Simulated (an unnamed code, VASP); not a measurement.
## One calculation of SiRu, two programs

```xyz
2
Lattice="2.9360 0.0000 0.0000 0.0000 2.9360 0.0000 0.0000 0.0000 2.9360" Properties=species:S:1:pos:R:3 pbc="T T T"
Si    1.4680    1.4680    1.4680
Ru    0.0000    0.0000    0.0000
```

The cell comes from a database or a generator and needn't be the stable form of this composition.

Alike in both runs: functional PBE; k mesh 14 × 14 × 14; occupations gaussian, width 0.1 eV; no spin polarisation.

The unnamed code relaxed the structure, and its values are those at the end. VASP's run is a single point on that final structure, the one shown.

|  | VASP | unnamed code |
| --- | --- | --- |
| version | VASP 6.6.1 | unnamed code |
| potentials or method | VASP PAW PBE potentials, release 64 (Si, Ru_pv) | scalar-relativistic, plane waves, PAW |
| plane-wave cutoff (eV) | 520 | 420 |
| valence electrons in the cell | 18 | 20 |

|  | VASP | unnamed code | unnamed code less VASP |
| --- | --- | --- | --- |
| gap on the k mesh at the Fermi level (eV) | none | none | - |
| pressure (GPa) | 0.0 | 0.0 | +0.01 |

A gap of «none» marks a metal or a gap that the smearing closes. The two sets of potentials don't hold the same shells in valence.

How long it took:

|  | unnamed code | VASP |
| --- | --- | --- |
| wall time | 14 s | not given |
| run on | 1 thread | 1 core |
| processor | Intel Xeon Platinum 8259CL (Skylake/Cascade Lake) | Intel Xeon Platinum 8488C (Sapphire Rapids) |
| launch command | `dft run input.yaml --threads 1 --pin off --max-ram 2560MiB --backend cpu --events-out ev --progress --plain --runs-dir out` | `mpirun -np 1 vasp_std > vasp.out` |

Each run was timed once on a shared host, so it is rough. The unnamed code's time covers its whole relaxation, of 4 steps. The unnamed code was a development build. These times show the scale of the cost.
